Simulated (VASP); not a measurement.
# AlAs: G0W0 in imaginary time on PBE

AlAs, F-43m (no. 216), 2 atoms in the cell. PBE, GW; PAW potentials As_GW, Al_GW (PBE set).

GW scheme: G0W0 low-scaling; Iterations: 1; Orbital cutoff (eV): 300; Response cutoff (eV): 100; Empty bands, in units of the plane waves under the response cutoff: 1; Frequency points: 12.

## Input

INCAR.step1:
```
PREC = Accurate ; ENCUT = 300
ISMEAR = 0 ; SIGMA = 0.05
LASPH = T ; LREAL = F
GGA = PE ; ALGO = Normal
EDIFF = 1E-8 ; NELM = 150
LWAVE = T ; LCHARG = F
```

INCAR.step2, as INCAR.step1 but for:
```
- ALGO = Normal
- NELM = 150
+ ALGO = Exact
+ NELM = 1
+ ISTART = 1
+ NBANDS = 104
+ LOPTICS = T
```

INCAR.step3:
```
PREC = Accurate ; ENCUT = 300
ISMEAR = 0 ; SIGMA = 0.05
LASPH = T ; LREAL = F
GGA = PE ; ALGO = G0W0R
NBANDS = 104 ; NBANDSGW = 8
ENCUTGW = 100 ; NOMEGA = 12
PRECFOCK = Fast ; ISTART = 1
LWAVE = F ; LCHARG = F
MAXMEM = 1800 ; LFOCKSTD = T
```

KPOINTS:
```
k-points
0
Gamma
  2 2 2
```

POSCAR:
```
AlAs
1.0
    0.0000000000      2.8304000000      2.8304000000
    2.8304000000      0.0000000000      2.8304000000
    2.8304000000      2.8304000000      0.0000000000
As Al
1 1
Direct
    0.7500000000      0.7500000000      0.7500000000
    0.0000000000      0.0000000000      0.0000000000
```

Commands (each step's output is kept before the next begins):
```
cat potpaw_PBE.64/As_GW/POTCAR potpaw_PBE.64/Al_GW/POTCAR > POTCAR
cp INCAR.step1 INCAR
mpirun -np 4 vasp_std > vasp.out
cp INCAR.step2 INCAR
mpirun -np 4 vasp_std > vasp.out
cp INCAR.step3 INCAR
mpirun -np 4 vasp_std > vasp.out
```

## Result

- Quasiparticle gap on the mesh (eV): 1.61
- Gap of the starting point on the mesh (eV): 1.26
- Quasiparticle gap at the zone centre (eV): 2.96
- Starting gap at the zone centre (eV): 2.02
- Correction of the gap between the band edges on the mesh (eV): 0.35
- Shift of the valence top (eV): -0.54
- Shift of the conduction bottom (eV): -0.19
- Z of the valence top at the zone centre: 0.78

Levels near the gap:

| k point | band | start (eV) | quasiparticle (eV) |
|---|---|---|---|
| 0 0 0 | 1 | -8.11 | -8.77 |
| 0 0 0 | 2 | 3.76 | 3.22 |
| 0 0 0 | 3 | 3.76 | 3.22 |
| 0 0 0 | 4 | 3.76 | 3.22 |
| 0 0 0 | 5 | 5.78 | 6.18 |
| 0 0 0 | 6 | 7.83 | 7.92 |
| 0 0 0 | 7 | 7.83 | 7.92 |
| 0 0 0 | 8 | 7.83 | 7.92 |
| 0.5 0.5 0 | 1 | -6.04 | -6.48 |
| 0.5 0.5 0 | 2 | -1.82 | -2.56 |
| 0.5 0.5 0 | 3 | 1.51 | 0.86 |
| 0.5 0.5 0 | 4 | 1.51 | 0.86 |
| 0.5 0.5 0 | 5 | 5.02 | 4.83 |
| 0.5 0.5 0 | 6 | 5.90 | 5.86 |
| 0.5 0.5 0 | 7 | 13.97 | 14.16 |
| 0.5 0.5 0 | 8 | 13.97 | 14.16 |

Limits: the gaps are those between levels on the mesh, so a band edge that lies off it isn't seen.

VASP 6.6.1 took 25 s on 4 cores (Intel Xeon 6975P-C (Granite Rapids)), a shared host.
